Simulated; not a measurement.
# ZrRu: elastic constants from stress and strain

```yaml
crystal:
  lattice:
    - [3.25000, 0.00000, 0.00000]
    - [0.00000, 3.25000, 0.00000]
    - [0.00000, 0.00000, 3.25000]
  atoms:
    - { symbol: Zr, position: [0.50000, 0.50000, 0.50000] }
    - { symbol: Ru, position: [0.00000, 0.00000, 0.00000] }
```

Atoms are numbered in the order listed.

Conventional cell: a = 3.250 Å, b = 3.250 Å, c = 3.250 Å, α = 90.00°, β = 90.00°, γ = 90.00°. Zr (atom 1) has 8 Ru at 2.81 Å as nearest neighbours. Ru (atom 2) is surrounded by 8 Zr at 2.81 Å.

The cell is COD entry 1539013, as deposited and not checked against the literature; nothing was relaxed.

These are results of DFT, PBE, all-electron LAPW, scalar-relativistic, not measurements.

The runs use a Γ-centred 13×13×13 k mesh, Fermi–Dirac smearing of 0.08 eV, basis error target 0.25 meV/atom, no spin polarisation.

The unstrained cell is at 3.53 GPa. Large strains and very small stresses are left out. Each strain is applied once, with fractional coordinates held (clamped ions), and σ below is the change of stress, positive in tension. One finite strain gives stress–strain coefficients at this pressure with an error of the order of the strain times third-order constants, a few per cent for each per cent of strain. In a metal the k mesh adds noise of tens of per cent to soft shears.

(1) Estimate the stiffness probed by this change, and the stress that it gives: z strained by -3 % at fixed volume.

(2) With z strained by -1 % at fixed volume, the run gives σzz − σxx = -3.51 GPa and εzz − εxx = -0.0150. Which stiffness follows?

(3) Scaling the volume by 0.9750 and 1.0250 gives 8.80 GPa and -1.11 GPa. Combine this with the best C11 − C12 to estimate C11 and C12.

Results:

(1) σzz − σxx = -10.92 GPa and εzz − εxx = -0.0453, so C11 − C12 = (σzz − σxx)/(εzz − εxx) = 241 GPa.

(2) C11 − C12 = (σzz − σxx)/(εzz − εxx) = 233 GPa.

(3) B = −ΔP/Δln V = 198.2 GPa = (C11 + 2 C12)/3; with C11 − C12 = 233.3 GPa, C11 = B + (2/3)(C11 − C12) = 354 GPa and C12 = B − (C11 − C12)/3 = 120 GPa.

Timing: 5 timed runs behind this (inputs of 2 atoms) needed 31 s to 1.7 min of wall time each (median 49 s), on one thread of Arm Neoverse V1 or Intel Xeon Platinum 8488C (Sapphire Rapids). Launch command: `dft run input.yaml --threads 1 --pin off --max-ram 2048MiB --backend cpu --events-out ev --progress --plain --runs-dir out`. The hosts were shared with other jobs. The program was a development build.
